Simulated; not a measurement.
**Structure relaxation of YS**

Theory: DFT PBE, scalar-relativistic, plane waves, PAW. Cutoff 420 eV, Γ-centred k mesh, Gaussian smearing, no spin polarisation in the final step.

A relaxed cell is given with its space group left out.

```
CELL_PARAMETERS angstrom
0.00000 2.76477 2.76477
2.76477 0.00000 2.76477
2.76477 2.76477 0.00000
ATOMIC_POSITIONS crystal
Y 0.50000 0.50000 0.50000
S 0.00000 0.00000 0.00000
```

Formation energies are uncorrected and refer to the elements' standard structures at the same level.

Q: What space group does it have?

A: Fm-3m (No. 225). Conventional cell: a = 5.530 Å. Y is coordinated by 6 S at 2.76 Å; S is coordinated by 6 Y at 2.76 Å.

Q: How far does it lie from the elements in energy?

A: -2.03 eV/atom.

Q: Is it a metal?

A: Yes, bands cross the Fermi level on the 18×18×18 mesh.

The final run used a 18×18×18 mesh on its 2-atom cell and 0.10 eV smearing. For metals, differences of a few meV/atom aren't resolved.

Cost: 2 runs of about 0.37 core-minutes in all, on Arm Neoverse V2 (shared hosts).